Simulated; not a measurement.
# How much do the gradients of MgH12Cl2O6 depend on the method?

Cell: a COD entry, ions relaxed with PBE at fixed cell.

Space group C2/m (No. 12); a = 9.8607, b = 7.1071, c = 6.0737 Å, β = 93.76°.

```csv
site,Wyckoff,site symmetry,x,y,z
Mg,2a,2/m,0.0000,0.0000,0.0000
H2,4i,m,0.2441,0.0000,0.2619
H4,4i,m,0.2753,0.0000,0.0084
H6,8j,1,0.5246,0.8032,0.2841
H10,8j,1,0.3840,0.7018,0.3221
Cl,4i,m,0.3163,0.0000,0.6118
O16,4i,m,0.2027,0.0000,0.1100
O18,8j,1,0.4573,0.7115,0.2222
```

One atom of each set is listed; the run and its k-mesh use a cell of 21 atoms with edges of 6.08, 6.08, 6.07 Å.

First run. Level of theory: DFT, PBE, plane waves and PAW, scalar-relativistic, 420 eV cutoff, Γ-centred 4×4×4 k-points, Fermi–Dirac smearing 0.02 eV.

| site | V_zz (10²¹ V/m²) | η |
| --- | --- | --- |
| Mg | 0.25 | 0.06 |
| H2 | 3.54 | 0.14 |
| H4 | 3.95 | 0.13 |
| H6 | 3.44 | 0.13 |
| H10 | 3.92 | 0.11 |
| Cl | 2.13 | 0.19 |
| O16 | -15.80 | 0.69 |
| O18 | -15.06 | 0.74 |

Second run. The same atoms and settings, except that the functional is r2SCAN and the cutoff is 500 eV.

(1) What does the second run give?

Results:

(1) 

| site | V_zz | η | change of V_zz |
| --- | --- | --- | --- |
| Mg | 0.25 | 0.09 | 0.00 |
| H2 | 3.45 | 0.15 | -0.09 |
| H4 | 3.86 | 0.14 | -0.09 |
| H6 | 3.34 | 0.14 | -0.10 |
| H10 | 3.82 | 0.12 | -0.10 |
| Cl | 1.96 | 0.26 | -0.17 |
| O16 | -16.07 | 0.70 | -0.27 |
| O18 | -15.34 | 0.74 | -0.28 |

The largest change of V_zz is on O18, from -15.06 to -15.34. In per cent, |V_zz| changes by -3 to -2 on H, -8 on Cl, +2 on O (all sites that start above 0.5).

The lattice is static: at room temperature water may turn and average the couplings of its hydrogen.
For the second run: The largest force is 0.5 eV/Å, so the atoms aren't at the calculated equilibrium and relaxing them would move these values.

Time and hardware: of two timed runs behind this (inputs of 21 atoms), the shorter took 37 s of wall time and the longer 78 s, on one thread of Intel Xeon Platinum 8488C (Sapphire Rapids). Launch command: `dft run input.yaml --threads 1 --pin off --max-ram 2560MiB --backend cpu --events-out ev --progress --plain --runs-dir out`. The hosts were shared with other jobs. The program was a development build.
